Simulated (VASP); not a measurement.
Crystal: RuN.

```
Ru N
1.0
     0.00000    2.28214    2.28214
     2.28214    0.00000    2.28214
     2.28214    2.28214    0.00000
Ru N
1 1
Cartesian
  0.0000 0.0000 0.0000
  3.4232 3.4232 3.4232
```

The cell comes from a database or a generator and needn't be the stable form of this composition.

* Program: VASP 6.6.1
* Task: relaxation of cell and atoms
* Functional: PBEsol
* Potentials or basis: VASP PAW PBE potentials, release 64 (Ru_pv, N)
* Cutoff: 600 eV
* k mesh: 8 × 8 × 8
* Occupations: gaussian, width 0.1 eV
* Spin: no spin polarisation

At the start: pressure -11.5 GPa; volume 11.89 Å³/atom.

How do energy, volume and symmetry change on relaxing?

Over 3 steps the energy falls by 19.1 meV/atom and the volume is 11.39 Å³/atom (-4.2 %); space group F-43m (No. 216, to 0.05 Å).

Step by step:
| step | energy change (eV) | largest force (eV/Å) | pressure (GPa) | volume (Å³) |
| --- | --- | --- | --- | --- |
| 1 | 0.0000 | 0.0000 | -11.51 | 23.77 |
| 2 | 0.1116 | 0.0000 | 28.83 | 20.95 |
| 3 | -0.0383 | 0.0000 | -0.35 | 22.78 |

Final structure:
```
Ru N
1.0
     0.00000    2.24985    2.24985
     2.24985    0.00000    2.24985
     2.24985    2.24985    0.00000
Ru N
1 1
Direct
  0.00000 0.00000 0.00000
  0.75000 0.75000 0.75000
```

Caveat: the PAW data sets were made with another functional, which shifts forces and pressure a little.

The PBEsol cell relaxation behind this (2 atoms in its input) took 14 s on one MPI rank of Intel Xeon 6975P-C (Granite Rapids). Command: `mpirun -np 1 vasp_std > vasp.out`. The host was shared with other jobs, which can slow a run.
